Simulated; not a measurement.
# CaBr2 (P4_2/mnm): the band gap by level of theory

All numbers come from a plane-wave code. The values are computed, non-magnetic, and not measurements.

A 6-atom cell of CaBr2 (P4_2/mnm) from a materials database, relaxed with r2SCAN. It is tetragonal, P4_2/mnm (No. 136); conventional cell a = 6.810 Å, c = 4.359 Å, 33.69 Å³ an atom. Ca is surrounded by 6 Br at 2.90–2.91 Å; Br is surrounded by 3 Ca at 2.90–2.91 Å.

```cif
data_structure
_symmetry_space_group_name_H-M 'P4_2/mnm'
_symmetry_Int_Tables_number 136
_cell_length_a 6.8104
_cell_length_b 6.8104
_cell_length_c 4.3585
_cell_angle_alpha 90.000
_cell_angle_beta 90.000
_cell_angle_gamma 90.000
_cell_volume 202.16
loop_
_atom_site_label
_atom_site_type_symbol
_atom_site_symmetry_multiplicity
_atom_site_Wyckoff_symbol
_atom_site_fract_x
_atom_site_fract_y
_atom_site_fract_z
_atom_site_occupancy
Ca1 Ca 2 a 0.00000 0.00000 0.00000 1
Br1 Br 4 f 0.80189 0.19811 0.50000 1
```

Relaxed lattice by functional, symmetry kept:

| functional | k mesh | a (Å) | c (Å) | volume (Å³/atom) |
| --- | --- | --- | --- | --- |
| PBE | 4×4×6 | 6.862 | 4.401 | 34.54 |
| r2SCAN | 4×4×6 | 6.810 | 4.359 | 33.69 |
| PBEsol | 4×4×6 | 6.737 | 4.322 | 32.70 |
| LDA | 4×4×6 | 6.623 | 4.247 | 31.04 |

Gaps on the r2SCAN cell, each the least over its mesh and the special points:
```tsv
level	k mesh	gap (eV)	kind	edges	least direct gap (eV)	rough cost
LDA	4×4×6	4.16	direct	Γ	4.16	11 core-seconds
PBE	4×4×6	4.44	direct	Γ	4.44	21 core-seconds
PBE+SOC	4×4×6	4.42	direct	Γ	4.42	90 core-seconds
r2SCAN	4×4×6	5.00	direct	Γ	5.00	23 core-seconds
HSE06	2×2×4	5.75	direct	Γ	5.75	2 core-minutes
DDH-PBE0	2×2×4	6.98	direct	Γ	6.98	3 core-minutes
PBE0	2×2×4	6.46	direct	Γ	6.46	120 core-seconds
Hartree-Fock	2×2×4	12.37	direct	Γ	12.37	2.7 core-minutes
```
PBE: smearing of 0.02 eV; the others have fixed occupations.
Wave cutoffs: 420 eV, 500 eV (r2SCAN).
Costs come from shared machines and give only the order; PBE's includes the band path. The runs had 4 threads of Arm Neoverse V2, on a shared host.

HSE06 gives a direct gap of 5.75 eV at Γ. Spin-orbit coupling changes the PBE gap by -0.019 eV, to 4.42 eV.

r2SCAN covers 43 % of the step from PBE to HSE06, while HSE06 needs about 5 times r2SCAN's rough cost (on a coarser mesh). Spin-orbit coupling moves PBE's least or direct gap by up to 0.019 eV, so it can be left out where a tenth of an eV counts. Among these functionals the gap stays direct.

r2SCAN (ground state on 4×4×6): ε∞: 2.94 along x and y, 3.03 along z. Born charges, averaged over directions: Ca +2.39, Br -1.19 e. PBE (ground state on 4×4×6): The clamped-ion dielectric constant comes out as 3.12 along x and y, 3.22 along z. Born charges, averaged over directions: Ca +2.43, Br -1.22 e.

On the PBEsol cell (a = 6.737 Å, c = 4.322 Å), with PBEsol: One optical level at Γ is imaginary (15i cm⁻¹, printed negative): the cell isn't a minimum and would distort. The electronic dielectric tensor ε∞ is 3.22 along x and y, 3.32 along z. Born charges, averaged over directions: Ca +2.42, Br -1.21 e.

Only the levels marked +SOC include spin-orbit coupling.
